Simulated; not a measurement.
Varying the input for Hg

The reference input for the program (plane-wave DFT with PAW):

```yaml
crystal:
  lattice:
    - [-2.069695, 2.069695, 1.802258]
    - [2.069695, -2.069695, 1.802258]
    - [2.069695, 2.069695, -1.802258]
  atoms:
    - { symbol: Hg, position: [0.0, 0.0, 0.0] }
basis:
  ecutwfc: 420
kpoints:
  mp_grid: { grid: [6, 6, 6] }
hamiltonian:
  xc: pbe
scf:
  occupations: { method: gaussian, width: 0.1 }
output:
  forces: true
  stress: true
  eigenvalues: true
```

Command:

```bash
dft run input.yaml --threads 1 --pin off --max-ram 1331MiB --backend cpu --events-out ev --progress --plain --runs-dir out
```

The run converges in 6 SCF iterations on 30 irreducible k-points: pressure -0.20 GPa, no gap.

These settings were drawn at random to show what each does; none of the numbers is a converged property of the crystal. Each trial's input is given as a difference from the reference's; energies are extrapolated to zero smearing where there is one, and pressure is positive in compression.

Trial 1:

```diff
 hamiltonian:
-  xc: pbe
+  xc: blyp
 scf:
+  n_extra_bands: 30
```

The run converges in 6 SCF iterations on 30 irreducible k-points: pressure 3.10 GPa, no gap.

Trial 2:

```diff
 basis:
-  ecutwfc: 420
+  xc_grid: 2
 kpoints:
-  mp_grid: { grid: [6, 6, 6] }
+  mp_grid: { grid: [2, 2, 2] }
 hamiltonian:
-  xc: pbe
+  xc: lda
 scf:
-  occupations: { method: gaussian, width: 0.1 }
+  occupations: { method: fixed }
+  max_iter: 96
 output:
+  populations: true
+relax:
+  adjacent_minimum: "off"
+  f_tol: 0.01
+  max_steps: 30
```

The relaxation ends after 1 step and 6 SCF iterations, 0.00 meV per atom in free energy under its start, at 30.88 Å³/atom: pressure 23.69 GPa, no gap. It warns that bands overlap at the filling; that the bands looked metallic on the way; that the SCF threshold is loose for the stress.

Trial 3:

```diff
 basis:
+  ecutrho_ratio: 4
 kpoints:
-  mp_grid: { grid: [6, 6, 6] }
+  mp_grid: { grid: [1, 1, 1] }
 hamiltonian:
-  xc: pbe
+  xc: pw92
 scf:
+  convergence: { dr2_threshold: "1e-10 eV" }
+relax:
+  adjacent_minimum: "off"
+  f_tol: 0.06
+  max_steps: 30
+  cell: { p_target: 20 }
```

The relaxation ends after 12 steps and 69 SCF iterations, 7.92 eV per atom in free energy under its start, at 12.22 Å³/atom: pressure 20.00 GPa, gap on the sampled k-points 21.62 eV (the reference is a metal, so it comes from the sampling or the changed settings).

Trial 4 (the one atom moved, which only shifts the crystal as a whole):

```diff
 crystal:
   atoms:
-    - { symbol: Hg, position: [0.0, 0.0, 0.0] }
+    - { symbol: Hg, position: [0.143, 0.668, 0.598] }
 basis:
+  ecutrho_ratio: 12
 kpoints:
-  mp_grid: { grid: [6, 6, 6] }
+  mp_grid: { kspacing: 1.5 }
```

The run converges in 6 SCF iterations on 4 irreducible k-points: energy 1.57 eV per atom above the reference, pressure 16.03 GPa, no gap.

Trial 5 (volume scaled):

```diff
 crystal:
   lattice:
-    - [-2.069695, 2.069695, 1.802258]
-    - [2.069695, -2.069695, 1.802258]
-    - [2.069695, 2.069695, -1.802258]
+    - [-2.1036304577, 2.1036304577, 1.8318084652]
+    - [2.1036304577, -2.1036304577, 1.8318084652]
+    - [2.1036304577, 2.1036304577, -1.8318084652]
 kpoints:
-  mp_grid: { grid: [6, 6, 6] }
+  mp_grid: { grid: [3, 3, 5] }
 scf:
-  occupations: { method: gaussian, width: 0.1 }
+  occupations: { method: cold, width: "0.02 Ry" }
+  mixing: { algorithm: msr1, ndim: 3 }
+  max_iter: 71
```

The run converges in 6 SCF iterations on 16 irreducible k-points: energy 96.3 meV per atom below the reference, pressure -1.35 GPa, gap on the sampled k-points 2.13 eV (the reference is a metal, so it comes from the sampling or the changed settings). It warns that the mesh lowers the symmetry.

Trial 6 (the one atom moved, which only shifts the crystal as a whole):

```diff
 crystal:
   atoms:
-    - { symbol: Hg, position: [0.0, 0.0, 0.0] }
+    - { symbol: Hg, position: [0.75, 0.515, 0.367] }
 kpoints:
-  mp_grid: { grid: [6, 6, 6] }
+  mp_grid: { kspacing: 0.39 }
 hamiltonian:
-  xc: pbe
+  xc: pw92
+  dispersion: none
 scf:
-  occupations: { method: gaussian, width: 0.1 }
+  occupations: { method: gaussian }
+  mixing: { preconditioner: none, q_tf: 1.1 }
+  initial_density: { chi_scale: 0, normalization: atom }
+  self_checks: high
+  max_iter: 91
```

The program refuses the input:

```text
Error: inconsistent input (scf.mixing.q_tf, scf.mixing.preconditioner): is only consumed by preconditioner: auto | kerker | kerker_dos | resta | local_kerker
```

Next try, with these keys changed back:

```diff
 scf:
-  mixing: { preconditioner: none, q_tf: 1.1 }
-  initial_density: { chi_scale: 0, normalization: atom }
```

The run converges in 6 SCF iterations on 30 irreducible k-points: pressure -4.69 GPa, no gap.

Wall time of the runs, where recorded: LDA relaxation, 1.6 s; PBE single point (3 runs), 1.5 to 2.6 s each; BLYP single point, 4.2 s; LDA single point, 4.3 s; LDA cell relaxation, 12 s. They ran on one thread (processor not recorded). This isn't a like-for-like benchmark. The program was a development build.
